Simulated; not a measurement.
## B interstitial in AlP

These are results of DFT PBE, scalar-relativistic, plane waves, PAW, not measurements. (420 eV cutoff, 2×2×2 k-mesh, Gaussian smearing of 0.01 eV, collinear spin in charge 0, +2 alone)

Host crystal, relaxed:

```
Al P
1.0
     3.88762    0.00000    0.00000
    -1.94381    3.36678    0.00000
     0.00000    0.00000    6.38084
Al P
2 2
Direct
  0.33333 0.66667 0.00005
  0.66667 0.33333 0.50005
  0.33333 0.66667 0.37495
  0.66667 0.33333 0.87495
```

Supercell of 48 atoms, rows in host cell vectors: 0 2 -1; 2 0 -1; -2 -2 -1. Atoms relax at the host's cell, keeping the symmetry that the supercell leaves at the site. The cell is small, so energies carry finite-size errors of tenths of an eV. The host's Kohn–Sham gap is 1.96 eV. Atoms are taken from and returned to the elements' standard states. Charged cells are corrected for image charges with the computed static dielectric tensor (mean 10.5) and aligned with the host's potential at far atoms (alignment terms reach 0.08 eV). No band-filling term is added, and the Fermi level counts from the host's valence band top.

Starting moments were lost in some runs.

Defect: B interstitial set at (0.000, 0.000, 0.179) of the host cell. In charges +2, +1, 0 some atom moved by up to 1.1 Å, so the relaxed defect can differ in kind from the start. Before relaxation its nearest neighbours are 3 Al at 2.52 Å, 3 P at 2.57 Å, 3 P at 2.96 Å.

| charge | E_f at the valence band top (eV) | over the neutral state (eV) | moment (μB) | largest move (Å) | atoms near the site |
| --- | --- | --- | --- | --- | --- |
| +2 | 2.77 | -1.75 | 0.00 | 1.07 | 3 P at 2.02 Å, 3 Al at 2.62 Å |
| +1 | 3.14 | -1.38 | 0.00 | 0.63 | 3 P at 2.20 Å, 3 Al at 2.77 Å, 3 Al at 2.81 Å |
| 0 | 4.52 | 0.00 | 1.00 | 0.74 | 3 P at 2.26 Å, 3 Al at 2.65 Å, 3 Al at 2.83 Å |

Among the charges computed the stable one is +2 at the valence band top, changing to +1 at 0.37 eV, changing to 0 at 1.38 eV. In charge +2 the cell has partly filled bands: a level of the defect may be part filled, the carrier may sit in the host's bands, or levels may cross between the k points, so transitions that involve it are doubtful. Other sites of the defect weren't tried.

Run times: 7 of the runs behind this needed 0.82 s to 4.4 min of wall time each (median 5.6 s), on 1 to 8 threads of AMD EPYC 7B13 (Zen 3) or Intel Xeon Platinum 8559C (Emerald Rapids), where recorded. Among them: PBE single point (48 atoms), 4.8 s on 4 threads; PBE relaxation (3 runs, 49 atoms), 61 s to 4.4 min each on 4 threads. Launch command of the longest: `dft run input.yaml --threads 4 --pin off --max-ram 10240MiB --backend cpu --events-out ev --progress --plain --runs-dir out`. Each time covers all that its run computed. Some machines were shared, and the program was a development build.
